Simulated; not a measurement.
## Sensitivity of the gradients in AgBr with a Ag vacancy to the input

Cell: a supercell of AgBr (rock salt type, Fm-3m) built from a Materials Project structure (computed, not necessarily an observed phase), with all atoms left at the host's positions.

Space group Fm-3m (No. 225); a = 17.3530 Å.

```csv
site,Wyckoff,site symmetry,x,y,z
Ag1,48h,m.m2,0.1667,0.1667,0.0000
Ag4,32f,.3m,0.3333,0.1667,0.1667
Ag14,24e,4m.m,0.5000,0.5000,0.3333
Br27,32f,.3m,0.1667,0.1667,0.1667
Br29,24e,4m.m,0.5000,0.5000,0.1667
Br31,48i,m.m2,0.5000,0.3333,0.3333
Br40,4b,m-3m,0.5000,0.5000,0.5000
```

One atom of each set is listed; the run and its k-mesh use a cell of 53 atoms with edges of 12.27, 12.27, 12.27 Å.

Reference run. Method: Kohn–Sham DFT, PBE, plane waves and PAW, scalar-relativistic, 420 eV cutoff, Γ-centred 2×2×2 k-points, Fermi–Dirac smearing 0.01 eV, cell charge -1.

Problem. The input is changed as follows: `basis.ecutwfc`: not typed → 550 eV; `scf.occupations.width`: 0.01 → not typed; `scf.occupations.method`: fermi_dirac → tetrahedron. What happens to V_zz (10²¹ V/m²) and η?

Solution. 

```
site  V_zz reference  η reference  V_zz changed  η changed
 Ag1            0.62         0.07          0.61       0.07
Ag14           -1.13         0.00         -1.13       0.00
Br27           -0.55         0.00         -0.55       0.00
Br29          -10.48         0.00        -10.47       0.00
Br31           -1.23         0.39         -1.23       0.39
```

No V_zz moves by more than 0.01. Sites with |V_zz| of 0.02 or less aren't listed. SCF iterations: 9 and 9. New warnings: band table not solved further, slots ram shed, tetrahedron derivatives may miss energy slope.

On the reference run: The defect repeats with the cell of 53 atoms, so it feels its images: sites between two images don't show the values beside a lone defect, and zeros or small values of η there can come from the images' arrangement. A uniform background compensates the cell's charge. Without spin–orbit coupling (the program notes it for Ag) the gradients can shift by some per cent, and by up to a factor of two, as the program warns. With a gap of 0.8 eV on this mesh, small gradients can still move by 0.1 × 10²¹ V/m² or more as the k-mesh gets denser. The neighbours have not yet relaxed around the defect (largest force 0.20 eV/Å), so a real crystal will differ.

Time and hardware: of two timed runs behind this (inputs of 53 atoms), the shorter took 79 s of wall time and the longer 93 s, on 4 threads of Arm Neoverse V1. Launch command: `dft run input.yaml --threads 4 --pin off --max-ram 8192MiB --backend cpu --events-out ev --progress --plain --runs-dir out`. The machines were shared with other jobs. The program was a development build.
